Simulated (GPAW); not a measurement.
**InP: equation of state with BEEF-vdW**

Crystal: InP.

```
In P
1.0
     4.16811    0.00000    0.00000
    -2.08406    3.60969    0.00000
     0.00000    0.00000    6.83999
In P
2 2
Cartesian
  0.0000 2.4065 0.0013
  2.0841 1.2032 3.4213
  0.0000 2.4065 2.5637
  2.0841 1.2032 5.9837
```

Measurements of this composition are mostly on another form, of space group No. 216.

- Program: GPAW 26.7.0
- Task: equation of state
- Functional: BEEF-vdW
- Potentials or basis: GPAW PAW data sets (gpaw-data 1.2.1)
- Cutoff: 600 eV
- Basis: pw
- k mesh: 5 × 5 × 3
- Occupations: fermi-dirac, width 0.05 eV
- Spin: no spin polarisation

The equilibrium volume is 26.79 Å³/atom, the bulk modulus at fixed shape and positions is 58 GPa and the pressure derivative of the bulk modulus is 4.8.

Energy against volume, from the lowest point:
```
volume (Å³/atom)  energy (meV/atom)
          24.184              55.58
          24.699              34.34
          25.213              18.71
          25.728               8.12
          26.242               2.03
          26.757               0.00
          27.272               1.51
```

Wall time 2.1 min on 1 thread of Intel(R) Xeon(R) Platinum 8488C (Sapphire Rapids) (shared host), peak memory 0.43 GiB.

Caveat: the cell was scaled at fixed shape and fractional positions, which overstates the stiffness of a crystal with free parameters, most of all of layers and chains; the PAW data sets were made with another functional, which shifts forces and pressure a little.
